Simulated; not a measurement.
**CdS (F-43m): a single-point run**

Wanted: a converged single-point run for CdS (F-43m), and a check of what comes out. The structure is shown as the input types it.

The COD entry's cell or inner coordinates are ideal or old and differ from later refinements, so a difference from it is no clean test against experiment.

Program: an electronic-structure code. Level of theory: DFT r2SCAN, scalar-relativistic, plane waves, PAW. These are calculated values, not measurements.

### 1 The system as given

Symmetry: F-43m, No. 216, cubic system. Conventional cell: a = 5.878 Å, b = 5.878 Å, c = 5.878 Å, α = 90.00°, β = 90.00°, γ = 90.00°. Around Cd (site symmetry -43m) lie 4 S at 2.55 Å. S (site symmetry -43m) has 4 Cd at 2.55 Å as nearest neighbours.

Coordinates:

```
CELL_PARAMETERS angstrom
0.00000 2.93892 2.93892
2.93892 0.00000 2.93892
2.93892 2.93892 0.00000
ATOMIC_POSITIONS crystal
Cd 0.00000 0.00000 0.00000
S 0.75000 0.75000 0.75000
```

### 2 Running it

Contents of input.yaml:

```yaml
crystal:
  lattice:
    - [0.0, 2.9389154368, 2.9389154368]
    - [2.9389154368, 0.0, 2.9389154368]
    - [2.9389154368, 2.9389154368, 0.0]
  atoms:
    - { symbol: Cd, position: [0.0, 0.0, 0.0] }
    - { symbol: S, position: [0.75, 0.75, 0.75] }
basis:
  ecutwfc: "50 eV"
  ecutrho_ratio: 4
kpoints:
  mp_grid: { grid: [8, 8, 8] }
hamiltonian:
  xc: r2scan
scf:
  occupations: { method: gaussian, width: 0.05 }
  max_iter: 100
output:
  forces: true
  stress: true
```

Started as:

```
$ dft run input.yaml --threads 4 --pin off --max-ram 7168MiB --backend cpu --events-out ev --progress --plain --runs-dir out
```

**Question.** How will this run end, and is anything wrong with its input?

The program finished normally, with warnings (cutoff below recommended). It gives a pressure of -152 GPa, which is large.

Look at the input: basis.ecutwfc is 50 eV. The basis cutoff is far too low: the plane waves can't represent the orbitals near the cores. The potentials' recommended cutoff is 500 eV.

Run again and compare: set basis.ecutwfc to 500.

Cost: of two timed runs behind this (inputs of 2 atoms), the shorter needed 0.35 s of wall time and the longer 1.3 s, on 4 threads of Arm Neoverse V2. Among them: r2SCAN single point, 1.3 s. The hosts were shared, so the times are rough. The program was a development build.
